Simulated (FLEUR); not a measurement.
# InTe (Fm-3m) in FLEUR: a series of runs

Runs on InTe. Level: AM05. Tasks: band structure, equation of state.

Everything below comes from runs of FLEUR MaX-R8.1 (later development tree). Logs are shortened: lines on timing, memory, paths and dates and some standing lists are left out, and cuts for length are marked.

## 1. The structure

Symmetry: Fm-3m, No. 225, cubic system. The conventional cell has a = 6.160 Å, b = 6.160 Å, c = 6.160 Å, α = 90.00°, β = 90.00°, γ = 90.00°. Around Te (site symmetry m-3m) lie 6 In at 3.08 Å. In (site symmetry m-3m) has 6 Te at 3.08 Å as nearest neighbours.

## 2. Band structure, AM05

inp.xml

```xml
<?xml version="1.0" encoding="UTF-8" standalone="no"?>
<fleurInput fleurInputVersion="0.39">
   <comment>
      InTe                                                                                                
   </comment>
   <calculationSetup>
      <cutoffs Kmax="4.1" Gmax="12.7" GmaxXC="12.7" numbands="0"/>
      <scfLoop itmax="60" minDistance="0.00001" maxIterBroyd="15" imix="Anderson" alpha="0.05" precondParam="0.0" spinf="2.0" sdNocoIR="T"/>
      <coreElectrons ctail="T" frcor="F" kcrel="0" coretail_lmax="0"/>
      <xcFunctional name="LibXC" relativisticCorrections="F">
         <LibXCName exchange="gga_x_am05" correlation="gga_c_am05"/>
      </xcFunctional>
      <magnetism jspins="1"/>
      <soc l_soc="F" theta="0.0" phi="0.0" spav="F"/>
      <expertModes spex="0" secvar="F"/>
      <geometryOptimization l_f="F" forcealpha="1.0" forcemix="BFGS" epsdisp="0.00001" epsforce="0.00001"/>
      <ldaU l_linMix="F" mixParam="0.05" spinf="1.0"/>
   </calculationSetup>
   <cell>
      <bzIntegration valenceElectrons="43.0" mode="hist" fermiSmearingEnergy="0.00183747">
         <kPointListSelection listName="default-1"/>
         <!-- k-points included here -->
         <xi:include xmlns:xi="http://www.w3.org/2001/XInclude" href="kpts.xml"> </xi:include>
      </bzIntegration>
      <!-- symmetry operations included here -->
      <xi:include xmlns:xi="http://www.w3.org/2001/XInclude" href="sym.xml"> </xi:include>
[... 35 lines left out ...]
         <energyParameters s="5" p="5" d="4" f="4"/>
         <lo type="SCLO" l="0" n="4" eDeriv="0"/>
         <lo type="SCLO" l="1" n="4" eDeriv="0"/>
         <lo type="SCLO" l="1" n="4" eDeriv="1"/>
         <lo type="SCLO" l="2" n="4" eDeriv="2"/>
         <lo type="SCLO" l="3" n="4" eDeriv="2"/>
      </species>
   </atomSpecies>
   <atomGroups>
      <atomGroup species="Tellurium (Te)">
         <relPos label="                   1">1.000/2.000 1.000/2.000 1.000/2.000</relPos>
         <force calculate="T" relaxXYZ="TTT"/>
      </atomGroup>
      <atomGroup species="Indium (In)">
         <relPos label="                   2">.0000000000 .0000000000 .0000000000</relPos>
         <force calculate="T" relaxXYZ="TTT"/>
      </atomGroup>
   </atomGroups>
   <output dos="F" band="F" slice="F">
      <checks vchk="F" cdinf="F"/>
      <bandDOS minEnergy="-.5*Htr" maxEnergy="0.5*Htr" sigma="0.015" storeEVData="T"/>
      <vacuumDOS vacdos="F" integ="F" star="F" nstars="0" locx1="0.0" locy1="0.0" locx2="0.0" locy2="0.0" nstm="0" tworkf="0.0"/>
      <unfoldingBand unfoldBand="F" supercellX="1" supercellY="1" supercellZ="1"/>
      <plotting iplot="0" polar="F">
         <plot TwoD="T" vec1="  1.0  0.0  0.0" vec2="  0.0  1.0  0.0" vec3="  0.0  0.0  1.0" zero="  0.0  0.0  0.0" file="plot"/>
      </plotting>
      <chargeDensitySlicing numkpt="0" minEigenval="0.0" maxEigenval="0.0" nnne="0" pallst="F"/>
      <specialOutput eonly="F"/>
      <moessbauerParams electricFieldGradient="T" isomerShift="T" coreHyperfine="T" valenceHyperfine="T"/>
      <magneticCircularDichroism mcd="F" energyLo="-10.0" energyUp="0.0"/>
   </output>
  <!-- We include the file relax.xml here to enable relaxations (see documentation) -->
  <xi:include xmlns:xi="http://www.w3.org/2001/XInclude" href="relax.xml"> <xi:fallback/> </xi:include>
</fleurInput>
```

crystal.txt

```
InTe
&input cartesian=F /
0.0000000000  3.0800000000  3.0800000000
3.0800000000  0.0000000000  3.0800000000
3.0800000000  3.0800000000  0.0000000000
1.8897261246
1.0 1.0 1.0

2
52 0.5000000000  0.5000000000  0.5000000000
49 0.0000000000  0.0000000000  0.0000000000

&kpt div1=8 div2=8 div3=8 gamma=T /
```

inp.xml (bands)

```
<?xml version="1.0" encoding="UTF-8" standalone="no"?>
<fleurInput fleurInputVersion="0.39">
   <comment>
      InTe                                                                                                
   </comment>
   <calculationSetup>
      <cutoffs Kmax="4.1" Gmax="12.7" GmaxXC="12.7" numbands="0"/>
      <scfLoop itmax="60" minDistance="0.00001" maxIterBroyd="15" imix="Anderson" alpha="0.05" precondParam="0.0" spinf="2.0" sdNocoIR="T"/>
      <coreElectrons ctail="T" frcor="F" kcrel="0" coretail_lmax="0"/>
      <xcFunctional name="LibXC" relativisticCorrections="F">
         <LibXCName exchange="gga_x_am05" correlation="gga_c_am05"/>
      </xcFunctional>
      <magnetism jspins="1"/>
      <soc l_soc="F" theta="0.0" phi="0.0" spav="F"/>
      <expertModes spex="0" secvar="F"/>
      <geometryOptimization l_f="F" forcealpha="1.0" forcemix="BFGS" epsdisp="0.00001" epsforce="0.00001"/>
      <ldaU l_linMix="F" mixParam="0.05" spinf="1.0"/>
   </calculationSetup>
   <cell>
      <bzIntegration valenceElectrons="43.0" mode="hist" fermiSmearingEnergy="0.00183747">
         <kPointListSelection listName="path-1"/>
         <!-- k-points included here -->
         <xi:include xmlns:xi="http://www.w3.org/2001/XInclude" href="kpts.xml"> </xi:include>
      </bzIntegration>
      <!-- symmetry operations included here -->
      <xi:include xmlns:xi="http://www.w3.org/2001/XInclude" href="sym.xml"> </xi:include>
[... 35 lines left out ...]
         <energyParameters s="5" p="5" d="4" f="4"/>
         <lo type="SCLO" l="0" n="4" eDeriv="0"/>
         <lo type="SCLO" l="1" n="4" eDeriv="0"/>
         <lo type="SCLO" l="1" n="4" eDeriv="1"/>
         <lo type="SCLO" l="2" n="4" eDeriv="2"/>
         <lo type="SCLO" l="3" n="4" eDeriv="2"/>
      </species>
   </atomSpecies>
   <atomGroups>
      <atomGroup species="Tellurium (Te)">
         <relPos label="                   1">1.000/2.000 1.000/2.000 1.000/2.000</relPos>
         <force calculate="T" relaxXYZ="TTT"/>
      </atomGroup>
      <atomGroup species="Indium (In)">
         <relPos label="                   2">.0000000000 .0000000000 .0000000000</relPos>
         <force calculate="T" relaxXYZ="TTT"/>
      </atomGroup>
   </atomGroups>
   <output dos="F" band="T" slice="F">
      <checks vchk="F" cdinf="F"/>
      <bandDOS minEnergy="-.5*Htr" maxEnergy="0.5*Htr" sigma="0.015" storeEVData="T"/>
      <vacuumDOS vacdos="F" integ="F" star="F" nstars="0" locx1="0.0" locy1="0.0" locx2="0.0" locy2="0.0" nstm="0" tworkf="0.0"/>
      <unfoldingBand unfoldBand="F" supercellX="1" supercellY="1" supercellZ="1"/>
      <plotting iplot="0" polar="F">
         <plot TwoD="T" vec1="  1.0  0.0  0.0" vec2="  0.0  1.0  0.0" vec3="  0.0  0.0  1.0" zero="  0.0  0.0  0.0" file="plot"/>
      </plotting>
      <chargeDensitySlicing numkpt="0" minEigenval="0.0" maxEigenval="0.0" nnne="0" pallst="F"/>
      <specialOutput eonly="F"/>
      <moessbauerParams electricFieldGradient="T" isomerShift="T" coreHyperfine="T" valenceHyperfine="T"/>
      <magneticCircularDichroism mcd="F" energyLo="-10.0" energyUp="0.0"/>
   </output>
  <!-- We include the file relax.xml here to enable relaxations (see documentation) -->
  <xi:include xmlns:xi="http://www.w3.org/2001/XInclude" href="relax.xml"> <xi:fallback/> </xi:include>
</fleurInput>
```

Potentials or basis: all-electron, FLAPW.

On the command line:

```console
inpgen -f crystal.txt -profile fastHighL
# inp.xml edited to the form shown
fleur_MPI
fleur_MPI   # second run, on inp.xml (bands)
```

The log of the run:

```text
Welcome to FLEUR        (www.flapw.de)
      MaX-Release 8.1          (www.max-centre.eu)
 func_ids         135         120         135         120
The functional 'Armiento & Mattsson 05' is an exchange functional, it belongs to the 'GGA' family and is defined in the reference(s):
[1] R. Armiento and A. E. Mattsson.,  Phys. Rev. B 72, 085108 (2005)
[2] A. E. Mattsson, R. Armiento, J. Paier, G. Kresse, J. M. Wills, and T. R. Mattsson.,  J. Chem. Phys. 128, 084714 (2008)
The functional 'Armiento & Mattsson 05' is a correlation functional, it belongs to the 'GGA' family and is defined in the reference(s):
[1] R. Armiento and A. E. Mattsson.,  Phys. Rev. B 72, 085108 (2005)
[2] A. E. Mattsson, R. Armiento, J. Paier, G. Kresse, J. M. Wills, and T. R. Mattsson.,  J. Chem. Phys. 128, 084714 (2008)
 Using same functional for VXC and EXC

 ========== k-point set info ==========
 Selected k-point list: default-1
 k-point list type: mesh
 8 x 8 x 8
 Number of k points: 29

 ------------Calculation Setup---------------------------
 Number of MPI-tasks      :            1
 Number of PE/node        :            1
 Number of OMP-threads    :            1
 Most efficient MPI parallelization for:
           1          29
 Additional eigenvalue parallelization possible
 Number of basis functions:          561
 Approximate size of matrices (H+S) per k-point:         0.005 GB
 --------------------------------------------------------
 Iteration:     1   Distance:       5.35963915 me/bohr^3
 Iteration:     2   Distance:       5.03213172 me/bohr^3
 Iteration:     3   Distance:       2.18965265 me/bohr^3
 Iteration:     4   Distance:       0.61925445 me/bohr^3
 Iteration:     5   Distance:       0.53563891 me/bohr^3
 Iteration:     6   Distance:       0.06990918 me/bohr^3
 Iteration:     7   Distance:       0.05055092 me/bohr^3
 Iteration:     8   Distance:       0.00753133 me/bohr^3
 Iteration:     9   Distance:       0.00286500 me/bohr^3
 Iteration:    10   Distance:       0.00250003 me/bohr^3
 Iteration:    11   Distance:       0.00039712 me/bohr^3
 Iteration:    12   Distance:       0.00009633 me/bohr^3
 Iteration:    13   Distance:       0.00004323 me/bohr^3
 Iteration:    14   Distance:       0.00000438 me/bohr^3

 ********************************************************************
 Run finished successfully
 Stop message:
   all done
 ********************************************************************
```

Run time: 57 s. Hardware: 1 thread of Arm Neoverse V1, shared host; peak memory 0.08 GiB.

What came out:

```
Free energy                                           : -344761.8854 eV
Band gap along the path                               : none (metal or under the smearing width)
Valence electrons inside the program's atomic spheres : Te 20.14; In 19.41 (radii Te 2.66, In 2.66 bohr)
```

Levels at the corners of the path, in eV from the Fermi level:
| point | band 18 | band 19 | band 20 | band 21 | band 22 | band 23 | band 24 | band 25 | band 26 | band 27 |
| --- | --- | --- | --- | --- | --- | --- | --- | --- | --- | --- |
| Γ | -12.74 | -2.36 | -1.72 | -1.72 | -1.72 | 5.22 | 5.22 | 5.22 | 5.47 | 5.47 |
| X | -10.95 | -5.36 | -4.13 | -3.37 | -3.37 | 2.64 | 6.80 | 6.80 | 7.96 | 10.54 |
| W | -10.96 | -5.61 | -4.54 | -4.54 | 0.24 | 2.47 | 5.20 | 5.20 | 8.04 | 8.04 |
| K | -11.02 | -5.84 | -4.92 | -2.84 | -1.54 | 3.91 | 4.67 | 5.70 | 6.67 | 9.11 |
| Γ | -12.74 | -2.36 | -1.72 | -1.72 | -1.72 | 5.22 | 5.22 | 5.22 | 5.47 | 5.47 |
| L | -11.57 | -7.10 | -1.46 | -1.46 | 1.00 | 1.85 | 1.85 | 2.02 | 8.54 | 9.72 |
| U | -11.02 | -5.84 | -4.92 | -2.84 | -1.54 | 3.91 | 4.67 | 5.70 | 6.67 | 9.11 |
| W | -10.96 | -5.61 | -4.54 | -4.54 | 0.24 | 2.47 | 5.20 | 5.20 | 8.04 | 8.04 |
| L | -11.57 | -7.10 | -1.46 | -1.46 | 1.00 | 1.85 | 1.85 | 2.02 | 8.54 | 9.72 |
| K | -11.02 | -5.84 | -4.92 | -2.84 | -1.54 | 3.91 | 4.67 | 5.70 | 6.67 | 9.11 |
| U | -11.02 | -5.84 | -4.92 | -2.84 | -1.54 | 3.91 | 4.67 | 5.70 | 6.67 | 9.11 |
| X | -10.95 | -5.36 | -4.13 | -3.37 | -3.37 | 2.64 | 6.80 | 6.80 | 7.96 | 10.54 |

Core levels (eV from the Fermi level):
```tsv
atom	levels
1 Te	1s1/2 -31569.7, 2s1/2 -4837.0, 2p1/2 -4533.0, 2p3/2 -4259.0, 3s1/2 -958.6, 3p1/2 -833.6, 3p3/2 -782.5, 4s1/2 -159.4, 3d3/2 -561.5, 3d5/2 -550.8
2 In	1s1/2 -27702.4, 2s1/2 -4144.4, 2p1/2 -3865.9, 2p3/2 -3655.3, 3s1/2 -782.9, 3p1/2 -670.5, 3p3/2 -632.4, 3d3/2 -433.2, 3d5/2 -425.4
```

Caveat: spin-orbit coupling is left out, which moves the levels of the heavy elements.

## 3. Equation of state, AM05, 27.47 Å³/atom (volume scaled by 0.94)

Changes to inp.xml since step 2:

```diff
@@ -26,3 +26,3 @@
       <xi:include xmlns:xi="http://www.w3.org/2001/XInclude" href="sym.xml"> </xi:include>
-      <bulkLattice scale="1.0">
+      <bulkLattice scale="0.9795861087">
          <bravaisMatrix>
@@ -36,3 +36,3 @@
       <species name="Tellurium (Te)" element="Te" atomicNumber="52">
-         <mtSphere radius="2.66" gridPoints="879" logIncrement="0.015"/>
+         <mtSphere radius="2.61" gridPoints="879" logIncrement="0.015"/>
          <atomicCutoffs lmax="11" lnonsphr="8"/>
@@ -53,3 +53,3 @@
       <species name="Indium (In)" element="In" atomicNumber="49">
-         <mtSphere radius="2.66" gridPoints="879" logIncrement="0.015"/>
+         <mtSphere radius="2.61" gridPoints="879" logIncrement="0.015"/>
          <atomicCutoffs lmax="11" lnonsphr="8"/>
```

Potentials or basis: all-electron, FLAPW.

On the command line:

```console
inpgen -f crystal.txt -profile fastHighL
# inp.xml edited to the form shown
fleur_MPI
```

Run time: 46 s. Hardware: 1 thread of Arm Neoverse V1, shared host; peak memory 0.08 GiB.

Results (log left out):

| Property | Result |
| --- | --- |
| Free energy | -344761.8379 eV |
| Band gap on the k mesh | none (metal or under the smearing width) |
| Valence electrons inside the program's atomic spheres | Te 20.04; In 19.36 (radii Te 2.61, In 2.61 bohr) |

## 4. Equation of state, AM05, 28.05 Å³/atom (volume scaled by 0.96)

Changes to inp.xml since step 3:

```diff
@@ -26,3 +26,3 @@
       <xi:include xmlns:xi="http://www.w3.org/2001/XInclude" href="sym.xml"> </xi:include>
-      <bulkLattice scale="0.9795861087">
+      <bulkLattice scale="0.9864848297">
          <bravaisMatrix>
```

On the command line:

```console
inpgen -f crystal.txt -profile fastHighL
# inp.xml edited to the form shown
fleur_MPI
```

Wall time 47 s (1 thread of Arm Neoverse V1, shared host); peak memory 0.08 GiB.

Results (log left out):

- Free energy: -344761.8618 eV
- Band gap on the k mesh: none (metal or under the smearing width)
- Valence electrons inside the program's atomic spheres: Te 20.03; In 19.34 (radii Te 2.61, In 2.61 bohr)

## 5. Equation of state, AM05, 29.22 Å³/atom

Changes to inp.xml since step 4:

```diff
@@ -26,3 +26,3 @@
       <xi:include xmlns:xi="http://www.w3.org/2001/XInclude" href="sym.xml"> </xi:include>
-      <bulkLattice scale="0.9864848297">
+      <bulkLattice scale="1.0000000000">
          <bravaisMatrix>
```

On the command line:

```console
inpgen -f crystal.txt -profile fastHighL
# inp.xml edited to the form shown
fleur_MPI
```

Run time: 50 s. Hardware: 1 thread of Arm Neoverse V1, shared host; peak memory 0.08 GiB.

The run converged. Its results:

```
Free energy                                           : -344761.8842 eV
Band gap on the k mesh                                : none (metal or under the smearing width)
Valence electrons inside the program's atomic spheres : Te 20.00; In 19.31 (radii Te 2.61, In 2.61 bohr)
```

## 6. Equation of state, AM05, 30.39 Å³/atom (volume scaled by 1.04)

Changes to inp.xml since step 5:

```diff
@@ -26,3 +26,3 @@
       <xi:include xmlns:xi="http://www.w3.org/2001/XInclude" href="sym.xml"> </xi:include>
-      <bulkLattice scale="1.0000000000">
+      <bulkLattice scale="1.0131594038">
          <bravaisMatrix>
```

Potentials or basis: all-electron, FLAPW.

On the command line:

```console
inpgen -f crystal.txt -profile fastHighL
# inp.xml edited to the form shown
fleur_MPI
```

It took 53 s on 1 thread of Arm Neoverse V1, shared host; peak memory 0.08 GiB.

It converged, with:

```yaml
Free_energy: -344761.8791 eV
Band_gap_on_the_k_mesh: none (metal or under the smearing width)
Valence_electrons_inside_the_program's_atomic_spheres: Te 19.98; In 19.27 (radii Te 2.61, In 2.61 bohr)
```

## 7. Equation of state, AM05, 30.97 Å³/atom (volume scaled by 1.06)

Changes to inp.xml since step 6:

```diff
@@ -26,3 +26,3 @@
       <xi:include xmlns:xi="http://www.w3.org/2001/XInclude" href="sym.xml"> </xi:include>
-      <bulkLattice scale="1.0131594038">
+      <bulkLattice scale="1.0196128224">
          <bravaisMatrix>
```

On the command line:

```console
inpgen -f crystal.txt -profile fastHighL
# inp.xml edited to the form shown
fleur_MPI
```

It took 54 s on 1 thread of Arm Neoverse V1, shared host; peak memory 0.08 GiB.

Results (log left out):

```
Free energy                                           : -344761.8685 eV
Band gap on the k mesh                                : none (metal or under the smearing width)
Valence electrons inside the program's atomic spheres : Te 19.97; In 19.26 (radii Te 2.61, In 2.61 bohr)
```

## 8. Equation of state, AM05

This step only gathers the single runs of the series.

What came out:

- Equilibrium volume: 29.55 Å³/atom
- Bulk modulus: 44 GPa
- Pressure derivative of the bulk modulus: 5.9 (rough: it moves with the points fitted)

Energy against volume, from the lowest point:
| volume (Å³/atom) | energy (meV/atom) |
| --- | --- |
| 27.465 | 23.16 |
| 28.049 | 11.20 |
| 29.218 | 0.00 |
| 30.387 | 2.58 |
| 30.971 | 7.87 |
